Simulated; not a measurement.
Input of a run:

input.yaml

```yaml
crystal:
  lattice:
    - [2.842, 0.0, 0.0]
    - [0.0, 2.842, 0.0]
    - [0.0, 0.0, 3.809]
  atoms:
    - { symbol: Rh, position: [0.5, 0.5, 0.5] }
    - { symbol: Nb, position: [0.0, 0.0, 0.0] }
kpoints:
  mp_grid: { grid: [9, 9, 7] }
  band_path:
    path:
      - [0.0, 0.0, 0.0]
      - [0.0, 0.5, 0.0]
      - [0.5, 0.5, 0.0]
      - [0.0, 0.0, 0.0]
      - [0.0, 0.0, 0.5]
      - [0.0, 0.5, 0.5]
      - [0.5, 0.5, 0.5]
      - [0.0, 0.0, 0.5]
    npoints: 6
scf:
  occupations: { method: fermi_dirac, width: 0.05 }
hamiltonian:
  xc: lda
  pseudopotentials: { kind: all_electron, lapw: { basis_error: 0.001 } }
output:
  forces: true
  stress: true
  eigenvalues: true
```

Potentials or basis: all-electron LAPW, scalar-relativistic.

Command:

```bash
$ dft run input.yaml --threads 1 --pin off --max-ram 3072MiB --backend cpu --events-out ev --progress --plain --runs-dir out
```

Problem. What does it give for the pressure?

Solution. -6.0 GPa.

Problem. Estimate the band gap along the path.

Solution. None (metal or under the smearing width).

Levels at the corners of the path, in eV from the Fermi level:
```csv
point,band 24,band 25,band 26,band 27,band 28,band 29,band 30,band 31,band 32,band 33
Γ,-5.03,-2.26,-2.26,-0.93,-0.68,1.21,4.20,4.20,4.41,4.48
X,-3.08,-2.97,-1.80,-1.59,-1.45,-1.29,1.23,2.58,2.83,7.24
M,-4.92,-4.92,0.54,1.41,3.39,3.39,3.74,3.74,3.89,6.07
Γ,-5.03,-2.26,-2.26,-0.93,-0.68,1.21,4.20,4.20,4.41,4.48
Z,-4.12,-2.44,-1.52,-1.52,-1.48,-0.51,1.29,1.93,1.93,4.03
R,-2.53,-2.41,-2.39,-0.40,1.02,1.10,1.67,3.22,4.18,4.29
A,-3.17,-3.17,-1.92,-1.92,-1.30,0.55,2.73,6.08,8.54,10.39
Z,-4.12,-2.44,-1.52,-1.52,-1.48,-0.51,1.29,1.93,1.93,4.03
```

Time and hardware: the LDA band structure behind this (2 atoms in its input) took 19 s (wall time) on one thread of Intel Xeon Platinum 8488C (Sapphire Rapids), with a peak memory of 0.43 GiB. The host was shared, so the time is rough. The program was a development build.
